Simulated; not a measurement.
YS, DFT, r2SCAN, all-electron LAPW, scalar-relativistic, run on 1 thread of Intel(R) Xeon(R) Platinum 8488C (Sapphire Rapids) on a shared host.

The cell is COD entry 1539528, as deposited and not checked against the literature; nothing was relaxed.

Command: `dft run input.yaml --threads 1 --pin off --max-ram 2048MiB --backend cpu --events-out ev --progress --plain --runs-dir out`

```yaml
crystal:
  lattice:
    - [0.0, 2.74365, 2.74365]
    - [2.74365, 0.0, 2.74365]
    - [2.74365, 2.74365, 0.0]
  atoms:
    - { symbol: "Y", position: [0.5, 0.5, 0.5] }
    - { symbol: S, position: [0.0, 0.0, 0.0] }
kpoints:
  mp_grid: { grid: [8, 8, 8] }
  band_path:
    path:
      - [0.0, 0.0, 0.0]
      - [0.5, 0.0, 0.5]
      - [0.625, 0.25, 0.625]
      - [0.375, 0.375, 0.75]
      - [0.0, 0.0, 0.0]
      - [0.5, 0.5, 0.5]
      - [0.5, 0.25, 0.75]
      - [0.5, 0.0, 0.5]
    npoints: 5
scf:
  occupations: { method: fermi_dirac, width: 0.01 }
hamiltonian:
  xc: r2scan
  pseudopotentials: { kind: all_electron, lapw: { basis_error: 0.00025 } }
output:
  forces: true
  stress: true
  eigenvalues: true
```

(1) How large is the problem that the program sets up?

(2) About how long does it take, and how much memory does it use?

(3) And the same cell and mesh by PAW (frozen-core files), asked for forces, stress, eigenvalues, efg, write_density, write_potential, elf and the same band path, on the same hardware?

Answers

(1) 29 irreducible k-points, 339 plane waves at Γ, 25 bands.

(2) 14 s of wall time for 9 SCF iterations, with a peak of 0.42 GiB. Times on shared machines scatter by tens of per cent.

(3) 4 s, peak memory 0.51 GiB.
